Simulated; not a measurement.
# InGaP2 (R3m), zone-centre modes

These are results of an electronic-structure code, DFT PBEsol, scalar-relativistic, plane waves, PAW, not measurements. Cutoff 420 eV, Γ-centred 12×12×12 k-points, Gaussian smearing of 0.05 eV. No spin polarisation.

Reference structure (as given, not relaxed at this level, and it needn't be the usual structure):

```yaml
crystal:
  lattice:
    - [2.02737, 1.17050, 6.63434]
    - [-2.02737, 1.17050, 6.63434]
    - [0.00000, -2.34101, 6.63434]
  atoms:
    - { symbol: In, position: [0.50025, 0.50025, 0.50025] }
    - { symbol: Ga, position: [0.00022, 0.00022, 0.00022] }
    - { symbol: P, position: [0.11958, 0.11958, 0.11958] }
    - { symbol: P, position: [0.62996, 0.62996, 0.62996] }
```

Harmonic modes by finite displacements of 0.02 Å, without the LO–TO term.

(1) At this geometry, is the structure stable against these modes?

(2) List the wavenumbers in cm⁻¹.

## Answers

(1) Yes: no mode is imaginary beyond 10 cm⁻¹, and only the three translations lie near zero.

(2) 0, 0, 0, 66, 66, 187, 297, 297, 307, 312, 312, 334.

Cost: 1 run of about 27 core-minutes, on Intel Xeon Processor @ 2.50GHz (Skylake/Cascade Lake) (shared hosts).